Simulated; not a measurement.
# AlAs: the gap under strain, fitted and tested

Plane-wave DFT, PBE, scalar-relativistic PAW potentials, cutoff 420 eV, no spin-orbit coupling; no spin polarisation. AlAs in space group F-43m. Uniaxial strain along a; b, c and atoms relaxed (conventional cell); Kohn–Sham gaps sought over the whole zone.

```tsv
strain (%)	space group	gap (eV)
-6.0	Imm2	0.921
-4.0	Imm2	1.141
-2.0	Imm2	1.336
+0.0	F-43m	1.504
+2.0	Imm2	1.381
+4.0	Imm2	1.225
+6.0	Imm2	?
```

Q: Fit the given gaps and predict the missing one.

A: Next to zero the slopes are +84 meV per % on the compressed side and -62 on the stretched side. The slope drops at zero, where the strain lowers the symmetry and can split a degenerate edge, with another member setting the gap on each side, so only the side of the missing row is fitted, by a line: E_g = 1.509 -0.0698 ε eV (ε in %; scatter 8 meV). At +6.0 % this gives 1.090 eV; the run gave 1.053 eV, 37 meV away. The fit is rough: the gap bends more over this range than the fit allows.

Cost: about 3.7 core-minutes for the runs cited, on Intel Xeon 6975P-C (Granite Rapids) (shared hosts).